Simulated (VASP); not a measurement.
# MgZn2O3 (P1) in VASP: further runs, part 2 of 2

VASP 6.6.1. The steps go on from the part before.

### Step 4. Single point, PBE

The input, INCAR:

```
PREC = Accurate ; ENCUT = 520
EDIFF = 1E-6 ; ISMEAR = -1
SIGMA = 0.1034 ; LREAL = Auto
LASPH = True ; NELM = 100
ALGO = Fast ; ISIF = 2
LWAVE = False ; LCHARG = False
GGA = PE ; NBANDS = 81
```

The input, KPOINTS:

```
Automatic mesh
0
Gamma
  3 3 2
  0 0 0.5
```

The input, POSCAR:

```
MgZn2O3
1.0
    0.0000000000     -5.3568337182      0.0000000000
   -4.6391540838      2.6784168591      0.0000000000
    0.0000000000      0.0000000000     -7.5501074431
Mg Zn O
3 6 9
Direct
    0.6568552724      0.3212727952      0.0163139400
    0.3818527879      0.6828085342     -0.0088410662
    0.0523852462      0.0452069486     -0.0051629729
    0.2917785954      0.2977245366      0.3434400132
    0.0131208664      0.6823554344      0.3078497912
    0.6367226621      0.9609327303      0.3339875649
    0.3322218932      0.0148936635      0.6600091505
   -0.0222017356      0.3529764199      0.7005611562
    0.6966801851      0.6722788128      0.6490652003
    0.3754874196      0.3412850643      0.8332274802
    0.0050890730      0.6722729928      0.8537757970
    0.6622583274      0.9769658257      0.8269189607
    0.3664007456      0.0074054449      0.1724615192
    0.0255458632      0.3821578176      0.1613453860
    0.6806533372      0.6920908299      0.1555644087
    0.6278601058      0.3060103145      0.4997339480
    0.3313991258      0.6425220948      0.5200120700
   -0.0018986575     -0.0186038227      0.4942402513
```

Potentials or basis: VASP PAW PBE potentials, release 64 (Mg, Zn, O).

Launch:

```bash
$ cat potpaw_PBE.64/Mg/POTCAR potpaw_PBE.64/Zn/POTCAR potpaw_PBE.64/O/POTCAR > POTCAR
$ mpirun -np 1 vasp_std > vasp.out
```

OUTCAR:

```text
PREC = Accurate
   ENCUT = 520
   EDIFF = 1E-6
   ISMEAR = -1
   LREAL = Auto
   LASPH = True
   NELM = 100
   ISIF = 2
   GGA = PE

 ion  position               nearest neighbor table
   1  0.657  0.321  0.016-  13 2.01  10 2.09  14 2.14  15 2.19  11 2.24  12 2.35   3 2.81   8 2.89
                             5 2.92   2 2.97   2 2.98   6 3.05   4 3.11   3 3.14   7 3.18   9 3.30
   2  0.382  0.683  0.991-  12 1.98  15 2.01  10 2.17  14 2.19  11 2.24  13 2.25   6 2.96   3 2.96
                             8 2.97   1 2.97   1 2.98   9 3.10   5 3.10   3 3.11   7 3.16   3 3.21
   3  0.052  0.045  0.995-  10 2.06  11 2.16  13 2.24  14 2.26  15 2.29  12 2.31   1 2.81   8 2.91
                             4 2.94   2 2.96   7 2.98   5 3.00   2 3.11   1 3.14   2 3.21   9 3.26
   4  0.292  0.298  0.343-  18 1.99  16 2.13  14 2.18  17 2.20  13 2.21   5 2.87   7 2.90   3 2.94
                             6 3.04   1 3.11   2 3.25
   5  0.013  0.682  0.308-  14 1.98  13 2.09  15 2.14  18 2.16  17 2.43  16 2.50   4 2.87   6 2.91
                             1 2.92   3 3.00   2 3.10
   6  0.637  0.961  0.334-  13 2.00  15 2.07  17 2.18  18 2.24  16 2.25   5 2.91   9 2.94   2 2.96
                             4 3.04   7 3.05   1 3.05   3 3.27
   7  0.332  0.015  0.660-  16 1.98  10 2.10  18 2.12  17 2.26  12 2.26  11 2.32   4 2.90   9 2.95
                             3 2.98   8 3.01   6 3.05   2 3.16   1 3.18
   8  0.978  0.353  0.701-  11 2.01  12 2.10  17 2.22  16 2.32  10 2.38   9 2.81   1 2.89   3 2.91
                             2 2.97   7 3.01
   9  0.697  0.672  0.649-  18 2.01  17 2.12  16 2.13  12 2.19  10 2.23  11 2.26   8 2.81   6 2.94
                             7 2.95   2 3.10   3 3.26   1 3.30
  10  0.375  0.341  0.833-   3 2.06   1 2.09   7 2.10   2 2.17   9 2.23   8 2.38
  11  0.005  0.672  0.854-   8 2.01   3 2.16   1 2.24   2 2.24   9 2.26   7 2.32
  12  0.662  0.977  0.827-   2 1.98   8 2.10   9 2.19   7 2.26   3 2.31   1 2.35
  13  0.366  0.007  0.172-   6 2.00   1 2.01   5 2.09   4 2.21   3 2.24   2 2.25
  14  0.026  0.382  0.161-   5 1.98   1 2.14   4 2.18   2 2.19   3 2.26
  15  0.681  0.692  0.156-   2 2.01   6 2.07   5 2.14   1 2.19   3 2.29
  16  0.628  0.306  0.500-   7 1.98   9 2.13   4 2.13   6 2.25   8 2.32   5 2.50
  17  0.331  0.643  0.520-   9 2.12   6 2.18   4 2.20   8 2.22   7 2.26   5 2.43
  18  0.998  0.981  0.494-   4 1.99   9 2.01   7 2.12   5 2.16   6 2.24

  LATTYP: Found a hexagonal cell.
 ALAT       =     5.3568337182
 C/A-ratio  =     1.4094347221

  Lattice vectors:

 A1 = (   0.0000000000,  -5.3568337182,   0.0000000000)
 A2 = (  -4.6391540838,   2.6784168591,   0.0000000000)
 A3 = (   0.0000000000,   0.0000000000,  -7.5501074431)

Analysis of symmetry for initial positions (statically):
=====================================================================
 Subroutine PRICEL returns:
 Original cell was already a primitive cell.

 Routine SETGRP: Setting up the symmetry group for a
 hexagonal supercell.

 Subroutine GETGRP returns: Found  1 space group operations
 (whereof  1 operations were pure point group operations)
 out of a pool of 24 trial point group operations.

The static configuration has the point symmetry C_1 .

Analysis of symmetry for dynamics (positions and initial velocities):
=====================================================================
 Subroutine PRICEL returns:
 Original cell was already a primitive cell.

 Routine SETGRP: Setting up the symmetry group for a
 hexagonal supercell.

 Subroutine GETGRP returns: Found  1 space group operations
 (whereof  1 operations were pure point group operations)
 out of a pool of 24 trial point group operations.

[... 101 lines left out ...]
   dimension x,y,z NGX =    40 NGY =   40 NGZ =   56
   dimension x,y,z NGXF=    80 NGYF=   80 NGZF=  112
   ions per type =               3   6   9
   NGX,Y,Z   is equivalent  to a cutoff of  12.41, 12.41, 12.33 a.u.
   NGXF,Y,Z  is equivalent  to a cutoff of  24.83, 24.83, 24.66 a.u.
 SYSTEM =  unknown system
   PREC   = accura    normal or accurate (medium, high low for compatibility)
   ISTART =      0    job   : 0-new  1-cont  2-samecut
   ICHARG =      2    charge: 1-file 2-atom 10-const
   ISPIN  =      1    spin polarized calculation?
   LNONCOLLINEAR =      F non collinear calculations
   LSORBIT =      F    spin-orbit coupling
   LASPH  =      T    aspherical Exc in radial PAW
   ENCUT  =  520.0 eV  38.22 Ry    6.18 a.u.   9.96  9.96 14.04*2*pi/ulx,y,z
   NELM   =    100;   NELMIN=  2; NELMDL= -5     # of ELM steps
   EDIFF  = 0.1E-05   stopping-criterion for ELM
   LREAL  =      T    real-space projection
   EDIFFG = 0.1E-04   stopping-criterion for IOM
   NSW    =      0    number of steps for IOM
   IBRION =     -1    ionic relax: 0-MD 1-quasi-New 2-CG
   NFREE  =      0    steps in history (QN), initial steepest desc. (CG)
   ISIF   =      2    stress and relaxation
   ISYM   =      2    0-nonsym 1-usesym 2-fastsym
   POTIM  = 0.5000    time-step for ionic-motion
   TEBEG  =    0.0;   TEEND  =   0.0 temperature during run
   PSTRESS=    0.0 pullay stress
   NELECT =     132.0000    total number of electrons
   NUPDOWN=      -1.0000    fix difference up-down
   EMIN   =  10.00;   EMAX   =-10.00  energy-range for DOS
   EFERMI =   0.00;   METHOD = LEGACY
   ISMEAR =    -1;   SIGMA  =   0.10  broadening in eV -4-tet -1-fermi 0-gaus
   EFERMI_NEDOS =   21; number of points for ismear=-14 and -15
   IALGO  =     68    algorithm
   IMIX   =      4    mixing-type and parameters
     AMIX     =   0.40;   BMIX     =  1.00
     AMIX_MAG =   1.60;   BMIX_MAG =  1.00
  volume/ion in A,a.u.               =      10.42        70.34
  Fermi-wavevector in a.u.,A,eV,Ry     =   1.456016  2.751471 28.844109  2.119982
  Thomas-Fermi vector in A             =   2.572983
   LORBIT       =      0    0 simple, 1 ext, 2 COOP (PROOUT), +10 PAW based schemes
   GGA     = PE    functional components
   LHFCALC =     F    Hartree Fock is set to
   AEXX    =    0.0000 exact exchange contribution
   IVDW    =     0    specifies the selected vdW correction
   LEPSILON=     F    determine dielectric tensor
   LRPA    =     F    only Hartree local field effects (RPA)
 non-spin polarized calculation
 RMM-DIIS sequential band-by-band and
  energy-cutoff  :      520.00
  volume of cell :      187.63
 maximum number of plane-waves:      5076
   NGX = 19   NGY = 19   NGZ = 29

 number of electron     131.9999992 magnetization

 Free energy of the ion-electron system (eV)
  ---------------------------------------------------
  ext. energy  EPLUGINS =         0.00000000
  ---------------------------------------------------
  free energy    TOTEN  =       -85.85092968 eV

  energy without entropy =      -85.85083590  energy(sigma->0) =      -85.85088279

 E-fermi :   3.4172     XC(G=0): -11.4703

 val. band max:        2.4018505928   @ k =   0.0000   0.0000   0.2500
 cond. band min:       4.3050521677   @ k =   0.0000   0.0000   0.2500
 fundamental gap:      1.9032015749
 Fermi energy:         3.4171770121

 k-point     1 :       0.0000    0.0000    0.2500
  band No.  band energies     occupation
      1     -15.5302      2.00000
      2     -15.0652      2.00000
      3     -14.6610      2.00000
      4     -14.3832      2.00000
      5     -14.1625      2.00000
      6     -14.0916      2.00000
[... 718 lines left out ...]
     77      11.3681      0.00000
     78      11.6900      0.00000
 [bands above 78 left out]

------------------------ aborting loop because EDIFF is reached ----------------------------------------

  FORCE on cell =-STRESS in cart. coord.  units (eV):
  Direction    XX          YY          ZZ          XY          YZ          ZX
  --------------------------------------------------------------------------------------
  -------------------------------------------------------------------------------------
  Total       -1.4420535     -2.5624981     -2.2237042      1.0975402      0.2782003     -2.1448953
  in kB      -12.3137931    -21.8813465    -18.9883621      9.3719705      2.3755717    -18.3154073
  external PRESSURE =     -17.7278339 kB  Pullay stress =       0.0000000 kB

 VOLUME and BASIS-vectors are now :
 -----------------------------------------------------------------------------
  energy-cutoff  :      520.00
  volume of cell :      187.63
      direct lattice vectors                 reciprocal lattice vectors
     0.000000000 -5.356833718  0.000000000    -0.107778270 -0.186677439  0.000000000
    -4.639154084  2.678416859  0.000000000    -0.215556539  0.000000000  0.000000000
     0.000000000  0.000000000 -7.550107443     0.000000000  0.000000000 -0.132448446

 POSITION                                       TOTAL-FORCE (eV/Angst)
 -----------------------------------------------------------------------------------
     -1.49043     -2.65816     -0.12317        -1.250808     -0.835893      0.469779
     -3.16765     -0.21668     -7.48336         0.351912      0.856492      0.027333
     -0.20972     -0.15954     -7.51113         1.351502      0.801868      0.032130
     -1.38119     -0.76558     -2.59301        -1.218571     -0.083532     -0.163748
     -3.16555      1.75735     -2.32430         0.421884      0.390938     -0.818706
     -4.45792     -0.83704     -2.52164        -0.302681     -0.403061     -0.867465
[... 10 lines left out ...]
     -2.98076     -0.05431     -3.92615         0.025089      0.578996      0.569882
     -4.55285     -2.71807     -3.73157         0.376779      0.253192      0.366805
 -----------------------------------------------------------------------------------
    total drift:                                0.012667      0.000630      0.006663

  FREE ENERGIE OF THE ION-ELECTRON SYSTEM (eV)
  ---------------------------------------------------
  free  energy   TOTEN  =       -85.8509296760 eV

  energy  without entropy=      -85.8508358972  energy(sigma->0) =      -85.85088279
```

Run time: 3.6 min. Hardware: 1 thread of Intel Xeon Platinum 8488C (Sapphire Rapids), shared host; peak memory 0.33 GiB.

What came out:

```yaml
Free_energy: -85.8509 eV
Pressure: -1.8 GPa
Largest_force: 1.770 eV/Å
Band_gap_on_the_k_mesh: 1.90 eV, direct
```

Forces on the atoms (eV/Å):
```
Mg  -1.251 -0.836  0.470
Mg   0.352  0.856  0.027
Mg   1.352  0.802  0.032
Zn  -1.219 -0.084 -0.164
Zn   0.422  0.391 -0.819
Zn  -0.303 -0.403 -0.867
Zn   0.732 -0.366 -0.480
Zn   0.095 -0.486  1.090
Zn   0.364  0.787 -0.675
O    0.426  0.981 -1.147
O   -0.239 -0.341  0.261
O   -1.610 -0.609 -0.409
O   -0.399  1.061  1.005
O    1.316 -0.924  0.546
O    0.020 -0.629 -0.235
O   -0.460 -1.033  0.428
O    0.025  0.579  0.570
O    0.377  0.253  0.367
```

Stress tensor (GPa, compression positive):
```
-1.23  0.94 -1.83
 0.94 -2.19  0.24
-1.83  0.24 -1.90
```

Levels at points of the mesh, in eV from the valence-band top:
```tsv
k point	band 62	band 63	band 64	band 65	band 66	band 67	band 68	band 69	band 70	band 71
(0.00, 0.00, 0.25)	-0.66	-0.64	-0.51	-0.12	0.00	1.90	4.10	5.42	6.54	6.65
```

Caveat: the k mesh is coarse (spacing up to 0.45 Å⁻¹), so the values aren't converged; forces of over 1 eV/Å show positions far from the minimum, so gaps and moduli don't describe the material at rest. A k mesh can miss the band edges.

### Step 5. Single point, PBE

The input, INCAR:

```
SYSTEM = MgZn2O3
ALGO = Fast ; EDIFF = 1E-6
ENCUT = 520 ; GGA = PE
ISIF = 2 ; ISMEAR = -1
LASPH = .True. ; LCHARG = .False.
LREAL = Auto ; LWAVE = .False.
NBANDS = 81 ; NELM = 100
PREC = Accurate ; SIGMA = 0.1034
```

KPOINTS is that of step 4.

The input, POSCAR:

```
MgZn2O3
1.0
    0.0000000000     -5.3568337182      0.0000000000
   -4.6391540838      2.6784168591      0.0000000000
    0.0000000000      0.0000000000     -7.5501074431
Mg Zn O
3 6 9
Direct
    0.6691209450      0.3153611571      0.0089512633
    0.3924614015      0.6843428657     -0.0050903911
    0.0437738733      0.0412088059     -0.0113483153
    0.2936456979      0.3134774085      0.3469567844
    0.0111770430      0.6576849884      0.3040703748
    0.6258089218      0.9581889111      0.3413489171
    0.3386819966      0.0130730730      0.6661686655
   -0.0153839199      0.3566546767      0.6959013550
    0.6786248187      0.6634584548      0.6521002565
    0.3683585957      0.3668050186      0.8506176963
    0.0247604494      0.6876553230      0.8466645075
    0.6926753525      1.0529954194      0.8430201885
    0.3238411542      0.0104133209      0.1596716350
    0.0225630506      0.3218358289      0.1385663725
    0.7165663969      0.7063654151      0.1624549067
    0.6531402385      0.3244306985      0.4835019935
    0.3149669138      0.6389839498      0.4854308402
   -0.0013093249     -0.0185482091      0.5146946622
```

Potentials or basis: VASP PAW PBE potentials, release 64 (Mg, Zn, O).

Launch:

```bash
$ cat potpaw_PBE.64/Mg/POTCAR potpaw_PBE.64/Zn/POTCAR potpaw_PBE.64/O/POTCAR > POTCAR
$ mpirun -np 1 vasp_std > vasp.out
```

OUTCAR:

```text
SYSTEM = MgZn2O3
   EDIFF = 1E-6
   ENCUT = 520
   GGA = PE
   ISIF = 2
   ISMEAR = -1
   LASPH = .True.
   LREAL = Auto
   NELM = 100
   PREC = Accurate

 ion  position               nearest neighbor table
   1  0.669  0.315  0.009-  12 1.93  13 2.09  14 2.12  10 2.13  15 2.29  11 2.30   8 2.85   5 2.89
                             3 2.91   2 2.94   2 3.01   3 3.03   6 3.09   7 3.10   4 3.25   9 3.26
   2  0.392  0.684  0.995-  10 1.97  15 2.10  12 2.15  14 2.24  11 2.27  13 2.32   1 2.94   6 2.95
                             3 2.99   1 3.01   8 3.02   3 3.03   9 3.04   5 3.06   7 3.14   4 3.20
   3  0.044  0.041  0.989-  14 1.93  10 2.03  13 2.05  11 2.13  15 2.21  12 2.21   8 2.89   1 2.91
                             7 2.95   2 2.99   1 3.03   2 3.03   4 3.05   5 3.09   9 3.23   2 3.27
   4  0.294  0.313  0.347-  17 1.99  18 2.11  14 2.16  16 2.16  13 2.22   5 2.93   7 2.97   6 2.99
                             9 3.03   3 3.05   2 3.20   1 3.25
   5  0.011  0.658  0.304-  15 2.03  13 2.10  17 2.17  14 2.22  16 2.30  18 2.38   6 2.87   1 2.89
                             4 2.93   2 3.06   3 3.09
   6  0.626  0.958  0.341-  17 2.01  15 2.13  16 2.18  13 2.24  18 2.34   5 2.87   9 2.92   2 2.95
                             7 2.99   4 2.99   1 3.09
   7  0.339  0.013  0.666-  18 2.08  16 2.17  11 2.19  12 2.24  10 2.29  17 2.37   3 2.95   4 2.97
                             6 2.99   8 3.01   9 3.02   1 3.10   2 3.14
[... 951 lines left out ...]

------------------------ aborting loop because EDIFF is reached ----------------------------------------

  FORCE on cell =-STRESS in cart. coord.  units (eV):
  Direction    XX          YY          ZZ          XY          YZ          ZX
  --------------------------------------------------------------------------------------
  -------------------------------------------------------------------------------------
  Total       -0.1085421     -3.3129715     -2.0374266     -0.2491527     -1.3246356      1.4141591
  in kB       -0.9268484    -28.2896897    -17.3977252     -2.1275320    -11.3111542     12.0756011
  external PRESSURE =     -15.5380878 kB  Pullay stress =       0.0000000 kB

 VOLUME and BASIS-vectors are now :
 -----------------------------------------------------------------------------
  energy-cutoff  :      520.00
  volume of cell :      187.63
      direct lattice vectors                 reciprocal lattice vectors
     0.000000000 -5.356833718  0.000000000    -0.107778270 -0.186677439  0.000000000
    -4.639154084  2.678416859  0.000000000    -0.215556539  0.000000000  0.000000000
     0.000000000  0.000000000 -7.550107443     0.000000000  0.000000000 -0.132448446

 POSITION                                       TOTAL-FORCE (eV/Angst)
 -----------------------------------------------------------------------------------
     -1.46301     -2.73970     -0.06758        -1.504535      0.216381     -0.752388
     -3.17477     -0.26939     -7.51167        -0.158643      0.961851     -0.519616
     -0.19117     -0.12412     -7.46443         1.438779      0.140051     -0.324568
     -1.45427     -0.73339     -2.61956         0.698447     -0.387636      0.853661
     -3.05110      1.70168     -2.29576         0.184576      0.445399     -0.242476
     -4.44519     -0.78592     -2.57722        -0.873859     -0.682756      0.600022
[... 10 lines left out ...]
     -2.96435      0.02424     -3.66505        -0.286855      0.311830     -0.955642
     -4.55311     -2.72108     -3.88600        -0.293769      0.248151      0.017763
 -----------------------------------------------------------------------------------
    total drift:                                0.003245     -0.001223     -0.002818

  FREE ENERGIE OF THE ION-ELECTRON SYSTEM (eV)
  ---------------------------------------------------
  free  energy   TOTEN  =       -85.9664175037 eV

  energy  without entropy=      -85.9663425127  energy(sigma->0) =      -85.96638001
```

OSZICAR:

```text
N       E                     dE             d eps       ncg     rms          rms(c)
DAV:   1     0.162435490135E+04    0.16244E+04   -0.60047E+04  1466   0.220E+03
DAV:   2     0.239834694604E+03   -0.13845E+04   -0.13044E+04  1458   0.586E+02
DAV:   3    -0.744939490112E+02   -0.31433E+03   -0.30459E+03  1560   0.235E+02
DAV:   4    -0.101284271430E+03   -0.26790E+02   -0.26469E+02  1691   0.745E+01
DAV:   5    -0.101764864849E+03   -0.48059E+00   -0.47929E+00  1644   0.105E+01    0.253E+01
RMM:   6    -0.860576313011E+02    0.15707E+02   -0.57096E+01  1654   0.254E+01    0.183E+01
RMM:   7    -0.861148730732E+02   -0.57242E-01   -0.79981E+00  1714   0.148E+01    0.691E+00
RMM:   8    -0.859887422740E+02    0.12613E+00   -0.15300E+00  1742   0.461E+00    0.535E+00
RMM:   9    -0.859765487717E+02    0.12194E-01   -0.65026E-01  1714   0.419E+00    0.848E-01
RMM:  10    -0.859660909140E+02    0.10458E-01   -0.17179E-01  1750   0.139E+00    0.516E-01
RMM:  11    -0.859676085801E+02   -0.15177E-02   -0.39914E-02  1784   0.674E-01    0.268E-01
RMM:  12    -0.859675828800E+02    0.25700E-04   -0.14776E-02  1696   0.394E-01    0.301E-01
RMM:  13    -0.859664207399E+02    0.11621E-02   -0.26551E-03  1682   0.232E-01    0.138E-01
RMM:  14    -0.859664010444E+02    0.19695E-04   -0.90230E-04  1738   0.927E-02    0.825E-02
RMM:  15    -0.859664200096E+02   -0.18965E-04   -0.14898E-04  1805   0.428E-02    0.571E-02
RMM:  16    -0.859664181234E+02    0.18862E-05   -0.55313E-05  1699   0.317E-02    0.297E-02
RMM:  17    -0.859664166215E+02    0.15019E-05   -0.26330E-05  1735   0.178E-02    0.141E-02
RMM:  18    -0.859664175037E+02   -0.88214E-06   -0.31885E-06  1173   0.693E-03
   1 F= -.85966418E+02 E0= -.85966380E+02  d E =-.749910E-04
```

stdout:

```text
POSCAR found type information on POSCAR MgZnO
 POSCAR found :  3 types and      18 ions
 scaLAPACK will be used
 LDA part: xc-table for (Slater+PW92), standard interpolation
 POSCAR, INCAR and KPOINTS ok, starting setup
 FFT: planning ... GRIDC
 FFT: planning ... GRID_SOFT
 FFT: planning ... GRID
 WAVECAR not read
 entering main loop
```

Wall time 3.5 min (1 thread of Intel Xeon Platinum 8488C (Sapphire Rapids), shared host); peak memory 0.33 GiB.

Results:

```yaml
Free_energy: -85.9664 eV
Pressure: -1.6 GPa
Largest_force: 2.260 eV/Å
Band_gap_on_the_k_mesh: 2.02 eV, direct
```

Forces in eV/Å, atoms in the order of the input:
```
Mg  -1.505  0.216 -0.752
Mg  -0.159  0.962 -0.520
Mg   1.439  0.140 -0.325
Zn   0.698 -0.388  0.854
Zn   0.185  0.445 -0.242
Zn  -0.874 -0.683  0.600
Zn   0.084  0.088 -0.151
Zn  -0.324 -0.720  1.264
Zn   0.278  0.035 -0.416
O    0.036 -0.450  1.312
O   -0.388 -0.095  0.584
O    1.878 -0.043  0.476
O    0.010 -1.479 -0.193
O   -1.598  0.778 -1.397
O    0.494  0.890  0.333
O    0.325 -0.257 -0.491
O   -0.287  0.312 -0.956
O   -0.294  0.248  0.018
```

Levels at points of the mesh, in eV from the valence-band top:
```tsv
k point	band 62	band 63	band 64	band 65	band 66	band 67	band 68	band 69	band 70	band 71
(0.00, 0.00, 0.25)	-0.57	-0.48	-0.29	-0.01	0.00	2.02	4.44	5.83	6.29	6.41
```

Caveat: the k mesh is coarse (spacing up to 0.45 Å⁻¹), so the values aren't converged; forces of over 1 eV/Å show positions far from the minimum, so gaps and moduli don't describe the material at rest.
